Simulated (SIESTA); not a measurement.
A run of SIESTA 5.4.2 is set up as follows.

File run.py:

```python
from ase.io import read
from ase.calculators.siesta import Siesta
from ase.units import Ry, GPa

atoms = read("POSCAR")

fdf = {
    'SCFMustConverge': False,
    'OccupationFunction': 'FD',
    'ElectronicTemperature': '0.05 eV',
    'MaxSCFIterations': '120',
    'SCF.Mixer.Method': 'Pulay',
    'SCF.Mixer.Weight': '0.25',
    'SCF.Mixer.History': '8',
    'SCF.DM.Tolerance': '5.0e-05',
    'SCF.H.Tolerance': '1.0e-03 eV',
    'WriteForces': 'true',
    'Charge.Mulliken': 'end',
}
calc = Siesta(
    label="SiO2",
    command="siesta < PREFIX.fdf > PREFIX.out",
    pseudo_path="pseudos",
    pseudo_qualifier="",
    xc=('VDW', 'BH'),
    basis_set="DZP",
    mesh_cutoff=800 * Ry,
    energy_shift=0.003 * Ry,
    kpts=[6, 6, 10],
    spin="non-polarized",
    fdf_arguments=fdf,
)
atoms.calc = calc

print(f"energy = {atoms.get_potential_energy():.6f} eV")
free = atoms.get_potential_energy(force_consistent=True)
print(f"free energy = {free:.6f} eV")
print("forces (eV/A):")
print(atoms.get_forces(apply_constraint=False).round(6))
print("stress (GPa, Voigt order, tension positive):", (atoms.get_stress() / GPa).round(4))
```

The input POSCAR:

```
SiO2
1.0
    4.2331690000      0.0000000000      0.0000000000
    0.0000000000      4.2331690000      0.0000000000
    0.0000000000      0.0000000000      2.6934950000
Si O
2 4
Direct
    0.0000000000      0.0000000000      0.0000000000
    0.5000000000      0.5000000000      0.5000000000
    0.8068390000      0.1931610000      0.5000000000
    0.3068390000      0.3068390000      0.0000000000
    0.1931610000      0.8068390000      0.5000000000
    0.6931610000      0.6931610000      0.0000000000
```

Potentials or basis: PseudoDojo 0.4 standard (PBE files), DZP (energy shift 0.003 Ry).

Launch:

```console
$ python run.py
```

What does it give for the pressure?

-1.1 GPa.

Estimate the band gap on the k mesh.

4.98 eV, direct.

Forces on the atoms (eV/Å):
```
Si   0.000  0.000  0.000
Si   0.000  0.000  0.000
O   -0.060  0.060  0.000
O   -0.060 -0.060  0.000
O    0.060 -0.060  0.000
O    0.060  0.060  0.000
```

Caveat: the potentials were made for another functional, which shifts forces and pressure; the basis of atomic orbitals isn't converged, which shifts pressures, moduli and gaps. A k mesh can miss the band edges.

Run time: the vdW-DF-cx single point behind this (6 atoms in its input) took 2.1 min (wall time) on one thread of Intel Xeon 6975P-C (Granite Rapids). The host was shared, so the time is rough.
